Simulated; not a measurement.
Method: DFT PBE, scalar-relativistic, plane waves, PAW, and for the lanthanide a 4f-in-core norm-conserving potential. Cutoff 690 eV, Γ-centred meshes of about 0.25 Å⁻¹ or finer for metals and 0.3 Å⁻¹ for insulators (2π included), Gaussian smearing. No spin polarisation.

These are static total energies at zero pressure.

Two relaxed structures of Tb2Tl:

A. Space group P4/nmm (No. 129), tetragonal, a = 4.625 Å, c = 8.360 Å. Tb on a site of symmetry 4mm has 1 Tl at 3.11 Å, 4 Tl at 3.34 Å, 4 Tb at 3.75 Å and 4 Tb at 4.08 Å; Tb on a site of symmetry -4m2 is surrounded by 4 Tl at 3.25 Å, 4 Tb at 3.27 Å and 4 Tb at 3.75 Å; Tl is surrounded by 9 Tb at 3.11–3.34 Å.

B. Space group P-3m1 (No. 164), trigonal, a = 5.274 Å, c = 3.680 Å. Tb has 3 Tl at 3.20 Å, 8 Tb at 3.48–3.68 Å and 3 Tl at 4.06 Å; around Tl lie 6 Tb at 3.20 Å, 2 Tl at 3.68 Å and 6 Tb at 4.06 Å.

Question: Which form is favoured at zero pressure, and by what margin per atom?

Answer: A is lower, by 76 meV/atom. A has the Cu2Sb type, space group P4/nmm (No. 129), 29.8 Å³/atom and no gap on its mesh; B has space group P-3m1 (No. 164), 29.6 Å³/atom and no gap. Counting all near atoms (those within 1.25 times the shortest distance at each site; a plus sign parts nearer from farther groups; a slash parts the counts of unlike sites), A has Tb 5+4/8+4, Tl 9 and B has Tb 11, Tl 6+2. Both come from trial cells of a structure search. A cell as deposited in COD, relaxed alike to Ni2In type, P6_3/mmc, lies 48 meV/atom below the lower of the two.

Spin–orbit coupling, which can matter for Tl, is left out. A has imaginary phonons (to 55i cm⁻¹ on its k mesh, which matters in a metal), so it may be a saddle point. A kick in its own cell came back all the same. Other cells relaxed within their symmetry can be saddle points.

The lanthanide is trivalent by construction, without f bands, f moments or other valences.

Wall-clock times, where recorded: PBE cell relaxation (3 runs, 3 to 6 atoms), 4.9 to 7.9 min each on one thread; PBE phonon run, 28 min on 3 threads. They ran on Intel Xeon at 2.5 GHz (Skylake/Cascade Lake). Launch command of the longest: `dft run input.yaml --threads 3 --pin off --max-ram 8448MiB --backend cpu --events-out ev --progress --plain --runs-dir out`. The times give a sense of scale, and aren't a controlled comparison. The hosts were shared, so the times are rough. The program was a development build.
